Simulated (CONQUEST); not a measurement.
GaN:

```
Ga N
1.0
     3.18693    0.00000    0.00000
     0.00000    3.18693    0.00000
     0.00000    0.00000    4.50700
Ga N
2 2
Direct
  0.00000 0.00000 0.00000
  0.50000 0.50000 0.50000
  0.00000 0.50000 0.75000
  0.50000 0.00000 0.25000
```

The cell is a database's computed one.

Base run:

| Item | Value |
| --- | --- |
| Program | CONQUEST 1.3 |
| Functional | PBE |
| Potentials or basis | PseudoDojo NC PBE, DZP, grid cutoff 150 Ha |
| k mesh | 8 × 8 × 6 |
| Occupations | fermi-dirac, width 0.05 eV |
| Spin | no spin polarisation |

Its results: band gap on the k mesh 1.84 eV; pressure 8.7 GPa.

Problem. The run is repeated on the same cell with these changes: potentials or basis from PseudoDojo NC PBE, DZP, grid cutoff 150 Ha to PseudoDojo NC PBE, SZP, grid cutoff 150 Ha. What comes out?

Solution. Band gap on the k mesh 2.20 eV; pressure 9.9 GPa.

Caveats: the basis of atomic orbitals isn't converged, which shifts pressures, moduli and gaps; the run breaks the cell's symmetry a little; the box holds several primitive cells, so bands are folded and the points are those of the box's own zone (some runs); the atomic basis is small (some runs).

A k mesh can miss the band edges.

Of two timed runs behind this (PBE single point), the shorter needed 88 s of wall time and the longer 1.9 min, on one thread of AMD EPYC 9R45 (Zen 5) or Intel Xeon Platinum 8375C (Ice Lake). Launch command: `Conquest`. The hosts were shared, so the times are rough.
